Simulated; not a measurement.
# HfTc: all-electron results

```xyz
2
Lattice="3.2700 0.0000 0.0000 0.0000 3.2700 0.0000 0.0000 0.0000 3.2700" Properties=species:S:1:pos:R:3 pbc="T T T"
Hf    0.0000    0.0000    0.0000
Tc    1.6350    1.6350    1.6350
```

Atoms are numbered in the order listed.

Conventional cell: a = 3.270 Å, b = 3.270 Å, c = 3.270 Å, α = 90.00°, β = 90.00°, γ = 90.00°. Hf (atom 1) has 8 Tc at 2.83 Å as nearest neighbours. Tc (atom 2) is surrounded by 8 Hf at 2.83 Å.

The geometry is COD entry 1523439, unchecked; take it as a test cell.

Spin polarisation is left out, and whether a magnetic state lies lower isn't shown here.

Spin–orbit coupling is left out, though it moves levels of the heavy atoms by tenths of an eV or more.

Computed with an electronic-structure code, DFT, PBEsol, all-electron LAPW, scalar-relativistic.

Numerical set-up: a Γ-centred 13×13×13 k mesh, Fermi–Dirac smearing of 0.05 eV, basis error target 0.5 meV/atom, no spin polarisation.

```yaml
Pressure_at_this_cell: -7.38 GPa
Band_gap: "none: with an odd electron count and no spin polarisation the bands can't all be full, a metal in this set-up (spin order or a larger cell could open a gap)"
Density_of_states_at_the_Fermi_level_0.2_eV_bin: 1.67 states/eV per cell
Löwdin_charges_with_0.16_e_of_the_cell_spilling_out_of_the_atomic_basis_so_their_sizes_and_signs_hang_on_that_basis: Hf1 0.09, Tc2 0.06 e
Volume_per_atom: 17.48 Å³
```

Time and hardware: the run behind this (2 atoms in its input) took 68 s of wall time on one thread of Arm Neoverse V2, with a peak memory of 0.56 GiB. Command: `dft run input.yaml --threads 1 --pin off --max-ram 3072MiB --backend cpu --events-out ev --progress --plain --runs-dir out`. The host was shared, so the time is rough. The program was a development build.
